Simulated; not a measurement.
Runs of the program on SnO. The structure is tetragonal, space group P4/nmm (No. 129). The conventional cell has a = 3.814 Å, b = 3.814 Å, c = 4.887 Å, α = 90.00°, β = 90.00°, γ = 90.00°. Sn (site symmetry 4mm) has 4 O at 2.23 Å as nearest neighbours. Around O (site symmetry -4m2) lie 4 Sn at 2.23 Å. The cell is a database's computed one.

```csv
task,level,cell,cutoff (eV),smearing,points for each segment of the path,gap on the mesh (eV),pressure (GPa),relaxed volume (Å³/atom)
Born charges and dielectric tensor,LDA,as given,420,fixed,-,0.45,-,-
relaxation of cell and atoms,rPW86-PBE,relaxed,420,fermi-dirac 0.05 eV,-,(b),0.0,20.73
band structure,revPBE,as given,420,fermi-dirac 0.05 eV,14,(a),5.5,-
relaxation of cell and atoms,PBEsol+D3(BJ),relaxed,420,fermi-dirac 0.05 eV,-,-,0.0,16.20
```

Alike in all rows: potentials or basis built-in PAW; no spin polarisation; k mesh 7 × 7 × 6.

Task: Fill in the values left out.

Result: (a) 0.36; (b) 1.24.

Caveats: the PAW data sets come from PBE, with cores solved anew for the run's functional, which leaves a small shift of forces and pressure; spin-orbit coupling is left out, which moves the levels of the heavy elements (some runs); odd divisions of the mesh miss points on the zone boundary, where band edges often lie, so the gap on the mesh can be too wide (some runs); the plane-wave basis is chosen anew once the cell has moved, so the energies of steps on either side of that aren't comparable (some runs); the gap is small at this level, which inflates the dielectric constant (some runs); the volume moved by over 15 % (some runs); the k mesh misses the band edges, so the gap on the mesh is wider than the one along the path (some runs).

A k mesh can miss the band edges, and the runs leave out spin-orbit coupling on Sn.

Runs at the PBE level aren't shown here.

Run times: 4 timed runs behind this (inputs of 4 atoms) needed 12 s to 1.9 min of wall time each, on 2 threads of Intel Xeon at 2.5 GHz (Skylake/Cascade Lake). For example: revPBE band structure, 12 s; PBEsol+D3(BJ) cell relaxation, 34 s; rPW86-PBE cell relaxation, 62 s. Launch command: `dft run input.yaml --threads 2 --pin off --max-ram 5120MiB --backend cpu --events-out ev --progress --plain --runs-dir out`. The times give a sense of scale, and aren't a controlled comparison. The hosts were shared, and the program was a development build.
